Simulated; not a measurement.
Crystal: ZrB.

```
Zr B
1.0
     0.00000    2.32500    2.32500
     2.32500    0.00000    2.32500
     2.32500    2.32500    0.00000
Zr B
1 1
Direct
  0.00000 0.00000 0.00000
  0.50000 0.50000 0.50000
```

Below is the output of the program for this cell. Logs are shortened: lines on timing, memory, paths and dates and some standing lists are left out, and cuts for length are marked.

```text
Warning: RAYON_NUM_THREADS=1 ignored (pool sized by the plan → 1); use --threads N
The last accepted step is kept in <dir> (removed where the run ends without a failure and the disk answers)
LAPW: plane waves up to 8.229 Å⁻¹, error target 1.0e-3 eV per atom; small_component_spin mean_spin; B in spheres of 0.950 Å, 5 of its electrons in bands, Dirac shells []; Zr in spheres of 1.305 Å, 30 of its electrons in bands, Dirac shells [] (how accurate: hamiltonian.pseudopotentials.lapw.basis_error, Limitations)
Engine: dft, aarch64-unknown-linux-gnu
Pseudopotentials: kind: all_electron
Pseudopotential: Zr, LAPW, valence charge 30, lapw/all_electron/scalar/gaussian/Zr, Koelling and Harmon's equation, gaussian nucleus
Pseudopotential: B, LAPW, valence charge 5, lapw/all_electron/scalar/gaussian/B, Koelling and Harmon's equation, gaussian nucleus
Functional definition: PBEsol
  exchange = pbesol_x
  correlation = pbesol_c
Crystal: 2 atoms, lattice volume = 25.136 Å³
Basis set: ecut = 258.01155942889505 eV, 259 PW (Γ), exchange–correlation at level 2
Bands: 22, of which v1, the nominal top of the filled ones, is band 18 counted from 1 (17 counted from 0)
Symmetry: 48 space group operations
Space group: Fm-3m (ITA 225), of the structure as read, at distance tolerance 2.9e-5 Å
k-points: 47 of 1000
Non-local potential: Zr, projectors of the file, none
Non-local potential: B, projectors of the file, none
Initial density: superposition of atomic densities (chi_scale 0.1, normalization cell, long waves kept (reshape's long-wave potential 0.00 eV rms))
Initial wavefunctions: plane waves of lowest kinetic energy (no species holds an atomic orbital)
Functional: x = pbesol(κ = 0.804, μ = 0.12345679012345678), c = pbesol(β = 0.046)
iter 1 solved again at ethr=5.45e-3 eV; its pass at ethr=1.00e-1 eV (dr2=1.91e0 eV) is discarded
SCF iter   1: F=—  HF=-98546.115770 eV  |F-HF|=—  |Δ(HF+E_count)|=         —  Δρ=7.25e-2  dr2=1.91e0  ethr=5.45e-3  ⟨swp⟩=2.0  Hψ=6712  notcnv=0
preconditioner: auto → Kerker (q_TF=auto, 2.883 Å⁻¹)  [metal: Δε(μ)=0.145 eV  Ē_g=18.190 eV  σ=0.050 eV  W_gap=0.47  n_scr=14 (ndim 8)  ℏωp=26.7 eV  f_vac=0.000  D(μ)=1.18/eV (n_scr^D=14)]
[... 49 lines left out ...]
iter 1 solved again at ethr=3.01e-11 eV; its pass at ethr=1.00e-1 eV (dr2=1.05e-8 eV) is discarded
SCF iter   1: F=—  HF=-98545.680436 eV  |F-HF|=—  |Δ(HF+E_count)|=         —  Δρ=6.38e-6  dr2=1.05e-8  ethr=3.01e-11  ⟨swp⟩=3.2  Hψ=5078  notcnv=0
SCF iter   2: F=-98545.680436 eV  HF=-98545.680436 eV  |F-HF|=4.07e-10  |Δ(HF+E_count)|=   7.11e-8  Δρ=4.41e-6  dr2=5.79e-9  ethr=3.01e-11  ⟨swp⟩=2.0  Hψ=2984  notcnv=0
SCF 5 converged in 2 iterations: F = -98545.680436 eV  dr2 = 5.79e-9
relax step   5: F+E_penalty+E_count = -98545.68043598 eV  Δ(F+E_penalty+E_count) = +3.604e-7 eV  max|allowed force component| = 2.005e-30 eV/Å  Δτ_max = 0.0000 Å  P = +0.003 GPa  Ω = 28.731 Å³  stress off target by 3.41e-3 GPa  SCF on the basis re-selected at this cell (its energy is not comparable with the rows above)  (2 SCF iters)
basis re-selected at this cell: Δ(F+E_penalty+E_count) = +3.604e-7 eV, ΔP = -0.000 GPa vs the last step (what re-selecting the basis moved, after the strain that the cell walked since its last selection, with what the two solves' SCF thresholds leave and, on support functions, any second-order correction that the steps lacked; it is no measure of the basis error at this ecutwfc). This SCF's stress stands 3.41e-3 GPa from its target on what of the cell is left free (relax.cell.stress_tol is 5.00e-2 GPa) and its largest allowed force component is 2.01e-30 eV/Å (relax.f_tol is 1.00e-2 eV/Å): within both
SCF converged after 2 iterations
Free energy (F): -98545.680436 eV
Harris-Foulkes:  -98545.680436 eV  (|F-HF|=4.07e-10)
Internal energy: -98545.668889 eV  (E = F + TS)
E sigma→0 (E₀):  -98545.674663 eV
Entropy (-TS):   -0.011547 eV (-5.773 meV/atom)
Fermi energy:    13.926907 eV
--- Per-component energies (eV) ---
  E_band       = -4441.630757
  E_kinetic    = 101754.167801
  E_xc         = -3162.244789
  E_electrostatic = -197137.591901  (all electrons and nuclei)
  E_smearing   = -0.011547  (= −TS)
  E_closure    = 0.000000  (closes the sum)
  E_atoms      = -98529.939280  (free atoms, spherical and without spin; not in F)
  Σ components = -98545.680436   (vs F -98545.680436, Δ=0.00e0)
  Basis errors (estimates in eV, not in F): energy 4.2e-4 per atom: plane waves 3.7e-4 (2.1e-4 summed), levels above the bands 8.5e-34, relativity 3.7e-9, radial functions 4.7e-5, core shells 1.5e-12; eigenvalues (radial functions only) 1.5e-6; not estimated: angular momenta, meshes, grids; target (lapw.basis_error) 1.0e-3; muffin-tin radii B 0.994 Å, Zr 1.364 Å
--- Forces (eV/Å), atoms counted from 1 ---
  atom   1  Zr    -0.00000000    -0.00000000    -0.00000000
  atom   2  B      0.00000000    -0.00000000    -0.00000000
  max |Σ_I F_I| component: 1.58e-30 eV/Å
--- Stress (GPa, compression-positive) ---
        0.003410       0.000000       0.000000
        0.000000       0.003410       0.000000
        0.000000       0.000000       0.003410
  P = ⅓ Tr σ = 0.0034 GPa (0.034 kbar)
--- Relaxed structure (4 steps of the walk, 4 accepted, 1 SCFs on fresh bases) ---
  F+E_penalty+E_count = -98545.68043598 eV   max|allowed force component| = 2.005e-30 eV/Å   (the final SCF, on the basis selected at the relaxed cell)
  cell:  # Å, volume = 28.7306 Å³
    - [-4.0540053736725536e-33, 2.4309257039388865, 2.430925703938887]
    - [2.430925703938887, -8.662132455922504e-34, 2.430925703938887]
    - [2.430925703938887, 2.4309257039388865, -8.948747132772879e-34]
  atoms:
    - { symbol: Zr, position: [6.040102872186543e-36, -6.902974711070596e-36, -1.8983180455437158e-35] }
    - { symbol: B, position: [0.49999999999999994, 0.5, 0.5] }
```

Problem. What input gives this log?

Solution. Relaxation of cell and atoms with PBEsol, no spin polarisation. The files as run (others can give the same):

input.yaml
```yaml
crystal:
  lattice:
    - [0.0, 2.325, 2.325]
    - [2.325, 0.0, 2.325]
    - [2.325, 2.325, 0.0]
  atoms:
    - { symbol: Zr, position: [0.0, 0.0, 0.0] }
    - { symbol: B, position: [0.5, 0.5, 0.5] }
kpoints:
  mp_grid: { grid: [10, 10, 10] }
scf:
  occupations: { method: fermi_dirac, width: 0.05 }
hamiltonian:
  xc: pbesol
  pseudopotentials: { kind: all_electron, lapw: { basis_error: 0.001 } }
output:
  forces: true
  stress: true
relax:
  f_tol: 0.01
  max_steps: 60
  cell: {}
```

Potentials or basis: all-electron LAPW, scalar-relativistic.
Run with:
```console
$ dft run input.yaml --threads 1 --pin off --max-ram 3072MiB --backend cpu --events-out ev --progress --plain --runs-dir out
```

Timing: the PBEsol cell relaxation behind this (2 atoms in its input) took 20 s of wall time on one thread of Arm Neoverse V2, with a peak memory of 0.28 GiB. The host was shared, and the program was a development build.
